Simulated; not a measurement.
## KNaCl2 from KCl and NaCl: a reaction energy

Computed with an electronic-structure code, Python API.

`run_reaction.py`
```python
"""Reaction energy of KNaCl2 from KCl and NaCl, after relaxing cells and atoms."""

from collections import Counter
import warnings

import dft
import numpy as np
from pymatgen.analysis.reaction_calculator import ComputedReaction
from pymatgen.entries.computed_entries import ComputedEntry

PHASES = {
    "KNaCl2 R-3m": (
        [[2.08632, 1.20454, 6.94949], [-2.08632, 1.20454, 6.94949], [0.0, -2.40908, 6.94949]],
        [
            ("K", [0.5, 0.5, 0.5]),
            ("Na", [0.0, 0.0, 0.0]),
            ("Cl", [0.74047, 0.74047, 0.74047]),
            ("Cl", [0.25953, 0.25953, 0.25953]),
        ],
    ),
    "KCl Fm-3m": (
        [[0.0, 3.14647, 3.14647], [3.14647, 0.0, 3.14647], [3.14647, 3.14647, 0.0]],
        [
            ("K", [0.0, 0.0, 0.0]),
            ("Cl", [0.5, 0.5, 0.5]),
        ],
    ),
    "NaCl Fm-3m": (
        [[0.0, 2.81, 2.81], [2.81, 0.0, 2.81], [2.81, 2.81, 0.0]],
        [
            ("Na", [0.0, 0.0, 0.0]),
            ("Cl", [0.5, 0.5, 0.5]),
        ],
    ),
}


def build(vectors, sites):
    crystal = dft.Crystal(lattice=dft.Lattice.of(vectors))
    for symbol, position in sites:
        crystal = crystal.atom(symbol, position)
    return crystal


def run_phase(name, crystal):
    calc = (
        crystal.calculation()
        .functional("r2SCAN")
        .basis(550)
        .kpoints(spacing=0.3)
        .occupations("fixed")
        .stress()
    )
    calc = calc.relax(force_tolerance=0.02, max_steps=60, cell=True)
    return calc.run()


def counts(outcome):
    return Counter(site.symbol for site in outcome.lattice.sites)


def volume_per_atom(outcome):
    return abs(np.linalg.det(outcome.lattice.cell_ang)) / len(outcome.lattice.sites)

warnings.simplefilter("ignore")

phases = {name: build(*cell) for name, cell in PHASES.items()}

done = {}
for name, crystal in phases.items():
    done[name] = run_phase(name, crystal)
    print(f"{name}: {done[name].report['free_energy_ev']:.4f} eV, {len(done[name].lattice.sites)} atoms")

entry = {name: ComputedEntry(dict(counts(o)), o.report["free_energy_ev"]) for name, o in done.items()}
reaction = ComputedReaction([entry["KCl Fm-3m"], entry["NaCl Fm-3m"]], [entry["KNaCl2 R-3m"]])
reaction.normalize_to(entry["KNaCl2 R-3m"].composition.reduced_composition)
print(reaction)
print("energy per formula unit of the product:", round(reaction.calculated_reaction_energy, 4), "eV")
for name, o in done.items():
    print(f"  {name:18s} {volume_per_atom(o):7.3f} A^3/atom")
```

```console
$ python run_reaction.py
KNaCl2 R-3m: -5206.7248 eV, 4 atoms
KCl Fm-3m: -2630.4737 eV, 2 atoms
NaCl Fm-3m: -2576.3280 eV, 2 atoms
KCl + NaCl -> KNaCl2
energy per formula unit of the product: 0.0768 eV
  KNaCl2 R-3m         26.349 A^3/atom
  KCl Fm-3m           31.151 A^3/atom
  NaCl Fm-3m          22.044 A^3/atom
```

What to keep in mind:
- Total energies depend on the potentials; only differences at equal settings carry meaning.
- The cells come from databases of deposited and of computed structures, and not all need be stable phases.
- The reactants and the product are the structures named, not necessarily the lowest of each compound, so sign and change of volume hang on that choice. A semilocal functional's error on such energies is often 0.05 to 0.1 eV an atom, and 0.1 to 0.3 eV against gases such as O2 or F2.
- It ran for 58 s on 1 thread of Arm Neoverse V1, on a shared host, peak memory 0.94 GiB.
